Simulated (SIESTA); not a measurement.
Runs of SIESTA 5.4.2 on CuO (Tenorite). Symmetry: C2/c, No. 15, monoclinic system. Conventional cell: a = 4.684 Å, b = 3.423 Å, c = 5.129 Å, α = 90.00°, β = 99.54°, γ = 90.00°. Cu (site symmetry -1) is surrounded by 4 O at 1.95 to 1.96 Å. Around O (site symmetry 2) lie 4 Cu at 1.95 to 1.96 Å. 

```csv
level,U,gap on the mesh (eV),pressure (GPa),largest force (eV/Å)
PBEsol,-,none,-1.5,(a)
PBEsol+U,Cu d U = 4 eV,none,-1.3,(b)
PBEsol+U,Cu d U = 6 eV,none,(c),0.11
PBEsol+U,Cu d U = 2 eV,none,-1.4,0.18
```

Alike in all rows: task density of states; potentials or basis PseudoDojo 0.4 standard (PBEsol files), DZP (energy shift 0.003 Ry; two zetas on semicore shells); no spin polarisation; cell as given; k mesh 8 × 8 × 4; smearing fermi-dirac 0.05 eV; grid cutoff 800 Ry; energy shift 0.003 Ry.

Estimate the missing entries.

(a) 0.22; (b) 0.15; (c) -1.1.

Caveats: short orbitals over semicore shells can move pressures by several GPa; the basis of atomic orbitals isn't converged, which shifts pressures, moduli and gaps; the run has no spin polarisation; U without spin polarisation on a metal has little footing (some runs); semilocal functionals often make such compounds metallic where correlation or magnetic order opens a gap, which also shifts bond lengths (some runs).

A gap of «none» marks a metal or a gap under the smearing width.

Run times: 4 timed runs behind this (inputs of 4 atoms) took 52 s to 2.7 min of wall time each, on one thread of Arm Neoverse V1. Launch command of the longest: `siesta < CuO.fdf > CuO.out 2>&1`. The hosts were shared, so the times are rough.
